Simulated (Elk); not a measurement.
The system is InP.

```
CELL_PARAMETERS angstrom
0.00000 2.93050 2.93050
2.93050 0.00000 2.93050
2.93050 2.93050 0.00000
ATOMIC_POSITIONS crystal
In 0.00000 0.00000 0.00000
P 0.75000 0.75000 0.75000
```

Base run:

| Item | Value |
| --- | --- |
| Program | Elk 11.2.3 (patched build) |
| Functional | PBE |
| Potentials or basis | APW+lo |
| rgkmax | 8 |
| k mesh | 8 × 8 × 8 |
| Occupations | fermi-dirac, width 0.05 eV |
| Spin | no spin polarisation |

Its results: band gap on the k mesh 0.71 eV, direct.

Task: The run is repeated on the same cell with these changes: functional from PBE to LDA; muffin-tin radii from P 2.06, In 2.43 bohr to In 2.43, P 2.06 bohr. What comes out?

Result: Band gap on the k mesh 0.48 eV, direct.

Caveats: spin-orbit coupling is left out, which moves the levels of the heavy elements.

Not every run made on this cell is shown here.

Time and hardware: of two timed runs behind this (inputs of 2 atoms), the shorter needed 26 s of wall time and the longer 27 s, on 2 to 4 threads of Arm Neoverse V2 or Intel Xeon at 2.5 GHz (Skylake/Cascade Lake). The hosts were shared with other jobs, which can slow a run.
